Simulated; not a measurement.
Sr₂AlPd₂: relaxation

input.yaml:

```yaml
crystal:
  lattice:
    - [-5.156753, 0.0, 2.992546]
    - [5.156753, 0.0, 2.992546]
    - [0.0, 7.715646, 2.992546]
  atoms:
    - { symbol: Sr, position: [0.30638, 0.6416, 0.09872] }
    - { symbol: Sr, position: [0.74032, 0.4051, 0.90128] }
    - { symbol: Sr, position: [0.3916, 0.55638, 0.59872] }
    - { symbol: Sr, position: [0.1551, 0.99032, 0.40128] }
    - { symbol: Pd, position: [0.74642, 0.069, 0.24458] }
    - { symbol: Pd, position: [0.31358, 0.991, 0.75542] }
    - { symbol: Pd, position: [0.819, 0.99642, 0.74458] }
    - { symbol: Pd, position: [0.741, 0.56358, 0.25542] }
    - { symbol: Al, position: [0.0, 0.0, 0.0] }
    - { symbol: Al, position: [0.75, 0.25, 0.5] }
  symmetry: { tolerance: 0.0003 }
kpoints:
  mp_grid: { grid: [4, 4, 4], shift: [0, 0, 0] }
magnetization:
  spin_polarized: false
scf:
  occupations: { method: fermi_dirac }
  lower_state_search: "off"
hamiltonian:
  pseudopotentials: { kind: paw }
  xc: pbe
basis:
  ecutwfc: 420
  fft_grid_basis: typed
relax:
  max_steps: 60
  cell: { p_target: 0.0 }
output:
  forces: true
  stress: true
  eigenvalues: true
  bader: true
  populations: true
  elf: true
  write_potential: true
  volumetric_format: npy
  dos:
    e_range: [-12, 8]
    de: 0.05
    projected: { site_lists: { Al: [Al], Pd: [Pd], Sr: [Sr] } }
checkpoint:
  read: saved_state
```

The command:

```bash
dft run input.yaml --threads 2 --pin off --max-ram 3584MiB --backend cpu --events-out ev --progress --plain --runs-dir out
```

Origin of the cell: a database entry, scaled a little.

The smearing width isn't typed, so it takes its default of 0.1 eV.

The saved state is a converged single point of the same cell.

Excerpt of the output:

```
SCF iter   1: F=—  HF=-43149.961277 eV  Δρ=1.62e-3  dr2=9.55e-3
SCF iter   2: F=—  HF=-43149.959996 eV  Δρ=8.11e-4  dr2=2.72e-3
SCF iter   3: F=—  HF=-43149.959461 eV  Δρ=4.66e-4  dr2=1.31e-3
SCF iter   4: F=—  HF=-43149.959191 eV  Δρ=1.61e-4  dr2=6.77e-5
SCF iter   5: F=—  HF=-43149.959395 eV  Δρ=3.01e-5  dr2=2.64e-6
SCF iter   6: F=—  HF=-43149.959395 eV  Δρ=7.15e-6  dr2=1.70e-7
SCF iter   7: F=-43149.959395 eV  HF=-43149.959395 eV  Δρ=1.78e-6  dr2=9.15e-9
relax step   1: F+E_penalty+E_count = -43149.959395 eV  Δ(F+E_penalty+E_count) = +0.000e0 eV  max|allowed force component| = 1.454e-1 eV/Å  Δτ_max = 0.0000 Å  P = +3.180 GPa  Ω = 238.133 Å³ […]
relax step   2: F+E_penalty+E_count = -43150.071886 eV  Δ(F+E_penalty+E_count) = -1.125e-1 eV  max|allowed force component| = 3.549e-2 eV/Å  Δτ_max = 0.0146 Å  P = -0.544 GPa  Ω = 253.685 Å³ […]
relax step   3: F+E_penalty+E_count = -43150.078213 eV  Δ(F+E_penalty+E_count) = -6.327e-3 eV  max|allowed force component| = 4.713e-3 eV/Å  Δτ_max = 0.0091 Å  P = -0.047 GPa  Ω = 251.178 Å³ […]
relax step   4: F+E_penalty+E_count = -43150.078472 eV  Δ(F+E_penalty+E_count) = -2.589e-4 eV  max|allowed force component| = 1.531e-2 eV/Å  Δτ_max = 0.0050 Å  P = +0.006 GPa  Ω = 250.748 Å³ […]
relax step   5: F+E_penalty+E_count = -43150.078618 eV  Δ(F+E_penalty+E_count) = -1.461e-4 eV  max|allowed force component| = 9.548e-4 eV/Å  Δτ_max = 0.0036 Å  P = +0.001 GPa  Ω = 250.822 Å³ […]
relax step   6: F+E_penalty+E_count = -43150.080562 eV  Δ(F+E_penalty+E_count) = -1.944e-3 eV  max|allowed force component| = 8.980e-4 eV/Å  Δτ_max = 0.0000 Å  P = +0.000 GPa  Ω = 250.822 Å³  stress off target by 2.42e-3 GPa […]
SCF 6 converged in 6 iterations: F = -43150.080562 eV  dr2 = 3.16e-11
basis re-selected at this cell: Δ(F+E_penalty+E_count) = -1.944e-3 eV, ΔP = -0.001 GPa vs the last step (what re-selecting the basis moved, of the pressure what is left beyond the Pulay corre […]
SCF converged after 6 iterations
Free energy (F): -43150.080562 eV
Harris-Foulkes:  -43150.080562 eV  (|F-HF|=0.00e0)
Internal energy: -43149.905709 eV  (E = F + TS)
E sigma→0 (E₀):  -43149.993135 eV
Entropy (-TS):   -0.174853 eV (-17.485 meV/atom)
Fermi energy:    10.289836 eV
--- Per-component energies (eV) ---
  E_band       = -1523.800555
  E_kinetic    = 3086.405052
  E_local      = -14750.600376  (includes V_loc(G=0)·N_el)
  E_nonlocal   = 1696.038117
  E_hartree    = 5744.885432
  E_xc         = -1447.806662
  E_vxc        = -1552.644939  (∫ρ·V_xc dr)
  E_paw        = -26716.161667  (= ΣΔE_a)
  E_vpaw       = -1492.769816  (= ΣTr[D̂ρ^β])
  E_aug_tail   = 0.000806  (compensation charges beyond the density's cutoff)
  E_ewald      = -10762.666411
  E_smearing   = -0.174853  (= −TS)
  Σ components = -43150.080562   (vs F -43150.080562, Δ=0.00e0)
--- Forces (eV/Å), atoms counted from 1 ---
  atom   1  Sr    -0.000237    -0.000149    -0.000271
  atom   2  Sr     0.000237     0.000149    -0.000271
  atom   3  Sr     0.000237    -0.000149    -0.000271
  atom   4  Sr    -0.000237     0.000149    -0.000271
  atom   5  Pd    -0.000059     0.000898     0.000146
  atom   6  Pd     0.000059    -0.000898     0.000146
  atom   7  Pd     0.000059     0.000898     0.000146
  atom   8  Pd    -0.000059    -0.000898     0.000146
  atom   9  Al     0.000000     0.000000     0.000250
  atom  10  Al    -0.000000     0.000000     0.000250
  max |Σ_I F_I| component: 1.90e-6 eV/Å
--- Stress (GPa, compression-positive) ---
       -0.002417       0.000000      -0.000000
        0.000000       0.001340       0.000000
       -0.000000       0.000000       0.001944
  P = ⅓ Tr σ = 0.0003 GPa (0.003 kbar)
--- Relaxed structure (5 steps of the walk, 5 accepted, 1 SCFs on fresh bases) ---
  F+E_penalty+E_count = -43150.080562 eV   max|allowed force component| = 8.980e-4 eV/Å   (the final SCF, on the basis selected at the relaxed cell)
  cell:  # Å, volume = 250.8224 Å³
    - [-5.218860, 0.0, 3.046589]
    - [5.218860, 0.0, 3.046589]
    - [0.0, 7.887635, 3.046589]
  atoms:
    - { symbol: Sr, position: [0.306191, 0.641640, 0.098155] }
    - { symbol: Sr, position: [0.739795, 0.404346, 0.901845] }
    - { symbol: Sr, position: [0.391640, 0.556191, 0.598155] }
    - { symbol: Sr, position: [0.154346, 0.989795, 0.401845] }
    - { symbol: Pd, position: [0.748356, 0.070101, 0.243847] }
    - { symbol: Pd, position: [0.313948, 0.992202, 0.756153] }
    - { symbol: Pd, position: [0.820101, 0.998356, 0.743847] }
    - { symbol: Pd, position: [0.742202, 0.563948, 0.256153] }
    - { symbol: Al, position: [-0.001590, -0.001590, 0.0] }
    - { symbol: Al, position: [0.748410, 0.248410, 0.500000] }
--- Löwdin populations: 10 sites ---
  site symbol       q [e]
     0     Sr      8.8309
     1     Sr      8.8309
     2     Sr      8.8309
     3     Sr      8.8309
     4     Pd     17.5899
     5     Pd     17.5899
     6     Pd     17.5899
     7     Pd     17.5899
     8     Al      4.9457
     9     Al      4.9457
  spilling = 0.020551 (of n_electrons = 118.000000)
--- Bader charges: 10 sites ---
  site symbol  charge [e]  shift [e]
     0     Sr      1.2301     0.0000
     1     Sr      1.2300     0.0000
     2     Sr      1.2300     0.0000
     3     Sr      1.2300     0.0000
     4     Pd     -1.5811     0.0009
     5     Pd     -1.5811     0.0009
     6     Pd     -1.5811     0.0009
     7     Pd     -1.5811     0.0009
     8     Al      0.7022     0.0019
     9     Al      0.7021     0.0019
  estimated error of the sums over rays = 7.5e-4 e
```

Before:

Space group Fdd2 (No. 43); the run's cell has a = 5.962 Å, b = 5.962 Å, c = 8.276 Å, α = 79.54°, β = 79.54°, γ = 119.75°. Shortest distances: Al–Pd 2.52 Å, Pd–Pd 2.98 Å, Pd–Sr 3.15 Å, Al–Sr 3.42 Å.

After:

Space group Fdd2 (No. 43); the run's cell has a = 6.043 Å, b = 6.043 Å, c = 8.456 Å, α = 79.53°, β = 79.53°, γ = 119.45°. Shortest distances: Al–Pd 2.56 Å, Pd–Pd 3.02 Å, Pd–Sr 3.19 Å, Al–Sr 3.47 Å.

```
Free energy lowered by                                                                 : 12.1 meV/atom
Volume change                                                                          : 5.33 %
Final pressure                                                                         : 0.00 GPa
Relaxation steps listed                                                                : 6
Formation energy (elements under the same functional, gases as molecules, uncorrected) : -0.669 eV/atom
Gap on the mesh                                                                        : none (metal)
```

Caveats: the k mesh is coarse if the cell is a metal; the relaxation held the start's symmetry, so the end may be a saddle point.

It ran for 2.6 min on 2 threads of Arm Neoverse V1, on a shared host, peak memory 0.66 GiB, from a saved density.
